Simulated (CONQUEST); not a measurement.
# HgSe (F-43m) in CONQUEST: notebook, part 2 of 2

CONQUEST 1.3. The steps go on from the part before.

### Step 5. Single point, PBE

Conquest_input reads:

```
IO.Title HgSe
IO.Coordinates coords.dat
IO.FractionalAtomicCoords T
IO.Iprint 2
IO.Iprint_init 1
General.NumberOfSpecies 2
General.PseudopotentialType hamann
AtomMove.TypeOfRun static
AtomMove.FullStress T
Grid.GridCutoff 120
DM.SolutionMethod diagon
Diag.MPMesh T
Diag.GammaCentred T
Diag.MPMeshX 5
Diag.MPMeshY 5
Diag.MPMeshZ 4
Diag.kT 0.00183747
minE.SCTolerance 1e-6
SC.MaxIters 100
IO.AtomChargeOutput T
%block ChemicalSpeciesLabel
1 200.590 Hg
2 78.960 Se
%endblock
```

coords.dat reads:

```
    8.1216555200     0.0000000000     0.0000000000
    0.0000000000     8.1216555200     0.0000000000
    0.0000000000     0.0000000000    11.4857553855
4
  0.0000000000   0.0000000000   0.0000000000 1 T T T
  0.5000000000   0.5000000000   0.5000000000 1 T T T
  0.0000000000   0.5000000000   0.2500000000 2 T T T
  0.5000000000   0.0000000000   0.7500000000 2 T T T
```

Potentials or basis: PseudoDojo NC PBE, SZP, grid cutoff 120 Ha.

Command:

```
$ Conquest
```

Standard output:

```text
Simulation cell dimensions:     8.1217 a0 x     8.1217 a0 x    11.4858 a0

      Atomic coordinates (a0)
         Atom         X         Y         Z  Species
            1    0.0000    0.0000    0.0000        1
            2    4.0608    4.0608    5.7429        1
            3    0.0000    4.0608    2.8714        2
            4    4.0608    0.0000    8.6143        2

         Monkhorst-Pack mesh:   5 x   5 x   4 gamma-centred
        This calculation includes non-local pseudopotentials,
         with a maximum core radius of      6.61936088

    Job title: HgSe
    Job to be run: static calculation

    Ground state search:
      Support functions represented with PAO basis
      1:1 PAO to SF mapping
      Non-spin-polarised electrons
      Solving for the K matrix using diagonalisation
      Using Fermi-Dirac smearing

    Integration grid size:     48 x   48 x   60

    Integration grid spacing:  0.169 a0 x 0.169 a0 x 0.191 a0

    Number of species:  2
    --------------------------------------------------------
    |   #  mass (au)  Charge (e)  SF Rad (a0)  NSF  Label  |
    --------------------------------------------------------
    |   1    200.590      20.000        6.891   13  Hg     |
    |   2     78.960      16.000        6.700   14  Se     |
    --------------------------------------------------------
          SCF tolerance:                 0.00000100
          SCF iterations:               100

    The functional used will be GGA PBE96

           radial cut-off to be used is taken to be max PAO cut-off radius for this species:    6.619361

           greatest ang. mom. for making density from PAOs:  2

           radial cut-off to be used is taken to be max PAO cut-off radius for this species:    6.366323

           greatest ang. mom. for making density from PAOs:  2
    Minimum blocs/proc is     2160. Maximum blocs/proc is     2160
    set_atom_dens: In set_atomic_density, electrons :      72.000000000000
 matrix_size & matrix_size_padH =           54          54

    Screened ion int: energy:    -448.818343460113 Ha

    new_SC_potl: Starting.  Tolerance:  0.10000E-05

    PulayMixSC: Starting Pulay mixing, A_up =  0.500 A_dn =  0.500
    PulayMixSC: Spin non-polarised calculation.
          Harris-Foulkes Energy            :      -575.691049668444180 Ha
          GroundState Energy (E-(1/2)TS)   :      -575.691091841833554 Ha
          Free Energy (E-TS)               :      -575.691134015222929 Ha
          DFT Total Energy                 :      -575.640132171265350 Ha
          Total number of electrons        :        71.999999999997016
    PulayMixSC: Pulay iteration     1 residual:              0.11927E-02
          Harris-Foulkes Energy            :      -575.665393889721258 Ha
          GroundState Energy (E-(1/2)TS)   :      -575.665435639486418 Ha
          Free Energy (E-TS)               :      -575.665477389251578 Ha
          DFT Total Energy                 :      -575.664181866004924 Ha
          Total number of electrons        :        72.000027409368414
    PulayMixSC: Pulay iteration     2 residual:              0.37442E-03
          Harris-Foulkes Energy            :      -575.664553948825983 Ha
          GroundState Energy (E-(1/2)TS)   :      -575.664595914880692 Ha
          Free Energy (E-TS)               :      -575.664637880935516 Ha
          DFT Total Energy                 :      -575.664427834912544 Ha
          Total number of electrons        :        72.000043054246376
    PulayMixSC: Pulay iteration     3 residual:              0.16207E-03
          Harris-Foulkes Energy            :      -575.664452672261405 Ha
          GroundState Energy (E-(1/2)TS)   :      -575.664494714025750 Ha
          Free Energy (E-TS)               :      -575.664536755790209 Ha
          DFT Total Energy                 :      -575.664448484339800 Ha
          Total number of electrons        :        72.000053628687425
    PulayMixSC: Pulay iteration     4 residual:              0.20316E-04
          Harris-Foulkes Energy            :      -575.664449577159530 Ha
          GroundState Energy (E-(1/2)TS)   :      -575.664491599012194 Ha
          Free Energy (E-TS)               :      -575.664533620864859 Ha
          DFT Total Energy                 :      -575.664449551475855 Ha
          Total number of electrons        :        72.000054186570637
    PulayMixSC: Pulay iteration     5 residual:              0.21027E-05
          Harris-Foulkes Energy            :      -575.664449777381265 Ha
          GroundState Energy (E-(1/2)TS)   :      -575.664491797100936 Ha
          Free Energy (E-TS)               :      -575.664533816820608 Ha
          DFT Total Energy                 :      -575.664449773097886 Ha
          Total number of electrons        :        72.000054168128884
    PulayMixSC: Pulay iteration     6 residual:              0.42856E-06
    PulayMixSC: Reached SCF tolerance of  0.42856E-06 after      6 iterations
      | Number of electrons      =        72.000054
      |* band energy as 2Tr[K.H] =       -99.890071222580715 Ha
      |  screened ion-ion energy =      -448.818343460112715 Ha
      |  Ha correction           =         2.149565216714058 Ha
      |  XC correction           =       -29.105614846315419 Ha
      | GS Energy as E-(1/2)TS   =      -575.664491797100936 Ha
      | Free Energy as E-TS      =      -575.664533816820608 Ha
      |* Harris-Foulkes energy   =      -575.664449777381265 Ha
      |* DFT total energy        =      -575.664449773097886 Ha
      |  estimated accuracy      =        -0.000000004283379 Ha

    force: Forces on atoms (Ha/a0)
    force:  Atom   X              Y              Z
    force:     1   0.0000000000   0.0000000000   0.0000000000
    force:     2   0.0000000000   0.0000000000  -0.0000000000
    force:     3  -0.0000000000   0.0000000000   0.0000000000
    force:     4   0.0000000000  -0.0000000000  -0.0000000000

    force: Maximum force :        0.00000000(Ha/a0) on atom         2 in z direction
    force: Force Residual:        0.00000000 Ha/a0
    force: Total stress:         -7.21291426     0.00000000     0.00000000 GPa
                            -0.00000000    -7.21291426    -0.00000000
                             0.00000000    -0.00000000    -7.15956832
    force: Average pressure:      7.19513228 GPa

    force: Finished force
    get_E_and_F: Change in energy during last step of electronic optimisation: -0.20022E-06

    BIBLIOGRAPHY: Please consider citing the following references in the conquest.bib file

    CONQUEST:         Bowler2002pt, Miyazaki2004, Nakata2020
    Basis:            Bowler2019
    DM:               Bowler:2006xr
    Pseudopotentials: Hamann2013, Bowler2019
    XC functional:    Perdew1996
```

What came out:

| Item | Value |
| --- | --- |
| Free energy | -15664.6300 eV |
| Pressure | 7.2 GPa |
| Band gap on the k mesh | none (metal or under the smearing width) |
| Mulliken charges | Hg +0.39; Se -0.39 e |

Caveat: the atomic basis is small; Mulliken charges move with the basis; the box holds several primitive cells, so bands are folded and the points are those of the box's own zone; the basis of atomic orbitals isn't converged, which shifts pressures, moduli and gaps.

### Step 6. The runs side by side

| k mesh | mesh quality | gap on the mesh (eV) | pressure (GPa) |
| --- | --- | --- | --- |
| 4 × 4 × 3 | coarse | none | 7.3 |
| 5 × 5 × 3 | not flagged | none | 7.2 |
| 5 × 5 × 4 | not flagged | none | 7.2 |

Alike in all rows: task single point; level PBE; potentials or basis PseudoDojo NC PBE, SZP, grid cutoff 120 Ha; no spin polarisation; cell as given; smearing fermi-dirac 0.05 eV.

Caveats: some runs use coarse meshes; the atomic basis is small; the basis of atomic orbitals isn't converged, which shifts pressures, moduli and gaps; the run breaks the cell's symmetry a little (some runs); the box holds several primitive cells, so bands are folded and the points are those of the box's own zone (some runs).

Absolute energies hang on the potentials; compare differences alone.
